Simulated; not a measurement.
Calculated coordination and ¹⁷O quadrupole coupling for Y2Zr2O7

Cell: a computed structure from the Materials Project (it need not be an observed phase), taken as it stands.

Space group Fd-3m:1 (No. 227); a = 10.6082 Å.

| site | Wyckoff | site symmetry | x | y | z |
| --- | --- | --- | --- | --- | --- |
| Y | 16d | .-3m | 0.1250 | 0.1250 | 0.6250 |
| Zr | 16c | .-3m | 0.3750 | 0.6250 | 0.8750 |
| O9 | 48f | 2.mm | 0.7500 | 0.7500 | 0.0344 |
| O19 | 8b | -43m | 0.0000 | 0.0000 | 0.5000 |

One atom of each set is listed; the run and its k-mesh use a cell of 22 atoms with edges of 7.50, 7.50, 7.50 Å.

Level of theory: DFT, PBE, plane waves and PAW, scalar-relativistic, 420 eV cutoff, Γ-centred 4×4×4 k-points, Fermi–Dirac smearing 0.02 eV.

Q(¹⁷O) = -25.58 mb.

Task: Order the O environments from the weakest to the strongest quadrupole coupling.
A. O19: 4 Y at 2.30 Å
B. O9: 2 Zr at 2.11 Å, 2 Y at 2.53 Å

Result: A (0 MHz, η = –), B (1.70 MHz, η = 0.78).

O19 sits on a cubic site, where every gradient vanishes.

Without spin–orbit coupling (the program notes it for Y and Zr) the gradients can shift by some per cent, and by up to a factor of two, as the program warns.

Time and hardware: the run behind this (22 atoms in its input) took 47 s of wall time on one thread of Arm Neoverse V1. The command was `dft run input.yaml --threads 1 --pin off --max-ram 2560MiB --backend cpu --events-out ev --progress --plain --runs-dir out`. The host was shared with other jobs. The program was a development build.
